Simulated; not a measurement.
Crystal: LiCu2P2.

```xyz
5
Lattice="-1.9435 1.9435 4.7750 1.9435 -1.9435 4.7750 1.9435 1.9435 -4.7750" Properties=species:S:1:pos:R:3 pbc="T T T"
Cu    1.9435    0.0000    2.3875
Cu    0.0000    1.9435    2.3875
P     0.0000    0.0000    5.8446
P     0.0000    0.0000    3.7054
Li    0.0000    0.0000    0.0000
```

Base run:

| Item | Value |
| --- | --- |
| Program | unnamed code |
| Functional | r2SCAN |
| Potentials or basis | built-in PAW |
| Cutoff | 500 eV |
| Density cutoff | 2000 eV |
| k mesh | 10 × 10 × 10 |
| Occupations | fermi-dirac, width 0.05 eV |
| Spin | no spin polarisation |
| Hubbard terms | Cu d U = 1 eV |

Its results: band gap on the k mesh none (metal or under the smearing width); pressure -1.8 GPa; largest force 0.178 eV/Å.

Task: The run is repeated on the same cell with these changes: hubbard terms from Cu d U = 1 eV to Cu d U = 5 eV. What comes out?

Result: Band gap on the k mesh none (metal or under the smearing width); pressure -0.5 GPa; largest force 0.241 eV/Å.

Caveats: U without spin polarisation on a metal has little footing; the PAW data sets come from PBE, with cores solved anew for the run's functional, which leaves a small shift of forces and pressure; the U is typed as a test and isn't derived for this compound.

Not every run made on this cell is shown here.

Timing: of two timed runs behind this (r2SCAN+U band structure; inputs of 5 atoms), the shorter took 16 s of wall time and the longer 18 s, on 2 threads of Intel Xeon 6975P-C (Granite Rapids). Launch command: `dft run input.yaml --threads 2 --pin off --max-ram 5632MiB --backend cpu --events-out ev --progress --plain --runs-dir out`. The hosts were shared, and the program was a development build.
